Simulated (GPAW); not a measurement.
The system is Mo2C.

```
CELL_PARAMETERS angstrom
3.05605 0.00000 0.00000
-1.52802 2.64662 0.00000
0.00000 0.00000 4.63896
ATOMIC_POSITIONS crystal
Mo 0.66667 0.33333 0.75023
Mo 0.33333 0.66667 0.24977
C 0.00000 0.00000 0.50000
```

The cell comes from a database or a generator and needn't be the stable form of this composition.

Base run:

```yaml
Program: GPAW 26.7.0
Functional: PBEsol
Potentials_or_basis: PAW data sets generated in the run's folder for this functional
Cutoff: 800 eV
Basis: pw
k_mesh: 7 × 7 × 4
Occupations: fermi-dirac, width 0.05 eV
Spin: no spin polarisation
Hubbard_terms: Mo d U = 6 eV
```

Its results: pressure -0.1 GPa; largest force 0.086 eV/Å.

Task: The run is repeated on the same cell with these changes: hubbard terms from Mo d U = 6 eV to Mo d U = 1 eV. What comes out?

Result: Pressure -6.0 GPa; largest force 0.055 eV/Å.

Caveats: U without spin polarisation on a metal has little footing; the U is typed as a test and isn't derived for this compound.

Not every run made on this cell is shown here.

Of two timed runs behind this (PBEsol+U band structure; inputs of 3 atoms), the shorter took 62 s of wall time and the longer 78 s, on one thread of Arm Neoverse V1. The hosts were shared, so the times are rough.
